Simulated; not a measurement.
## CdO: phonons across the zone

Level of theory: DFT PBE, scalar-relativistic, plane waves, PAW. Cutoff 420 eV, 12×12×8 k-points (Γ-centred), Fermi-Dirac smearing of 0.15 eV. No spin polarisation. Phonons by linear response, acoustic sum rule imposed.

Equilibrium structure at this level:
```
Cd O
1.0
     3.66980    0.00000    0.00000
    -1.83490    3.17814    0.00000
     0.00000    0.00000    5.79751
Cd O
2 2
Direct
  0.66667 0.33333 0.49947
  0.33333 0.66667 0.99947
  0.66667 0.33333 0.88543
  0.33333 0.66667 0.38543
```

It was relaxed at this level from a Materials Project cell. In a metal, frequencies and elastic constants depend on the k mesh and the smearing, soft modes and shear constants most. Some empty bands missed the eigensolver's threshold. The q mesh is coarse, so values between its points are rough. A semilocal functional can close a gap that the real compound has.

Force constants from linear response on a 2×2×1 q mesh.

Question: Is the structure dynamically stable on this mesh?

Answer: Yes, on this mesh: no mode is imaginary.

Question: Give the frequencies (cm⁻¹; i marks imaginary ones) at the irreducible q points, in fractions of the reciprocal vectors.

Answer:
```json
{"q": "0.000 0.000 0.000", "star": "1", "frequencies": "0 0 0 56 56 160 290 322 322 347 347 418"}
{"q": "0.000 -0.500 0.000", "star": "3", "frequencies": "49 74 80 101 150 166 335 352 377 383 430 438"}
```

Timing: a run of the PBE phonon calculation behind this needed 13 min on one thread of Arm Neoverse V1, with a peak memory of 1.6 GiB. The command was `dft run input.yaml --threads 1 --pin off --max-ram 2560MiB --backend cpu --events-out ev --progress --plain --runs-dir out`. The host was shared with other jobs. The program was a development build.
